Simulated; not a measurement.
Set up this calculation, as the native input.

```yaml
Task: band structure
Functional: PBEsol
Potentials_or_basis: built-in PAW
Cutoff: "420 eV (not typed: the program's choice for these potentials)"
k_mesh: 9 × 9 × 5
Occupations: fermi-dirac, width 0.05 eV
Spin: no spin polarisation
Path: "[[\"G\", \"M\", \"K\", \"G\", \"A\", \"L\", \"H\", \"A\"], [\"L\", \"M\"], [\"K\", \"H\"]]"
Points_for_each_segment_of_the_path: 14
```

TiSe2:

```
CELL_PARAMETERS angstrom
3.53600 0.00000 0.00000
-1.76800 3.06227 0.00000
0.00000 0.00000 6.00400
ATOMIC_POSITIONS crystal
Se 0.66667 0.33333 0.74480
Se 0.33333 0.66667 0.25520
Ti 0.00000 0.00000 0.00000
```

These files were run (other wordings do the same):

input.yaml

```yaml
crystal:
  lattice:
    - [3.536, 0.0, 0.0]
    - [-1.768, 3.0622658278, 0.0]
    - [0.0, 0.0, 6.004]
  atoms:
    - { symbol: Se, position: [0.6666666667, 0.3333333333, 0.7448] }
    - { symbol: Se, position: [0.3333333333, 0.6666666667, 0.2552] }
    - { symbol: Ti, position: [0.0, 0.0, 0.0] }
hamiltonian:
  xc: pbesol
  pseudopotentials: { kind: paw }
kpoints:
  mp_grid: { grid: [9, 9, 5] }
  band_path:
    path:
      - [[0.0, 0.0, 0.0], [0.5, 0.0, 0.0], [0.3333333333, 0.3333333333, 0.0], [0.0, 0.0, 0.0], [0.0, 0.0, 0.5], [0.5, 0.0, 0.5], [0.3333333333, 0.3333333333, 0.5], [0.0, 0.0, 0.5]]
      - [[0.5, 0.0, 0.5], [0.5, 0.0, 0.0]]
      - [[0.3333333333, 0.3333333333, 0.0], [0.3333333333, 0.3333333333, 0.5]]
    npoints: 14
scf:
  occupations: { method: fermi_dirac, width: 0.05 }
  n_extra_bands: 7
output:
  forces: true
  stress: true
  eigenvalues: true
  fatbands: false
```

Potentials or basis: built-in PAW.

Command:

```sh
$ dft run input.yaml --threads 2 --pin off --max-ram 5632MiB --backend cpu --events-out ev --progress --plain --runs-dir out
```

Results of the run:

The pressure is -2.3 GPa, the largest force is 0.096 eV/Å and the band gap on the k mesh is none (metal or under the smearing width).

Caveat: this functional lacks dispersion, which binds the layers, so the pressure and a relaxed spacing across them are unreliable; the PAW data sets come from PBE, with cores solved anew for the run's functional, which leaves a small shift of forces and pressure.

Wall time 20 s on 2 threads of Intel(R) Xeon(R) Processor @ 2.50GHz (Skylake/Cascade Lake), on a shared host, peak memory 0.41 GiB.
